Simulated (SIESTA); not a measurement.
# SbAs in SIESTA: the effect of dispersion

SbAs:

```
CELL_PARAMETERS angstrom
2.03271 1.17359 3.71659
-2.03271 1.17359 3.71659
0.00000 -2.34718 3.71659
ATOMIC_POSITIONS crystal
Sb 0.77090 0.77090 0.77090
As 0.22910 0.22910 0.22910
```

The cell is a database's computed one.

Alike in all runs:

```yaml
Program: SIESTA 5.4.2
Task: single point
Functional: PBE
Potentials_or_basis: PseudoDojo 0.4 standard (PBE files)
Basis: DZP (energy shift 0.003 Ry; two zetas on semicore shells)
Grid_cutoff: 500 Ry
Energy_shift: 0.003 Ry
k_mesh: 8 × 8 × 8
Occupations: fermi-dirac, width 0.05 eV
Spin: no spin polarisation
```

```tsv
dispersion	largest force (eV/Å)
none	0.49
D3	?
D3(BJ)	0.49
D4	0.50
```

Problem. What does the run with dispersion D3 give?

Solution. Largest force 0.47 eV/Å.

Cost: 4 timed runs behind this (inputs of 2 atoms) took 27 s of wall time each, on one thread of Arm Neoverse V2. The hosts were shared, so the times are rough.
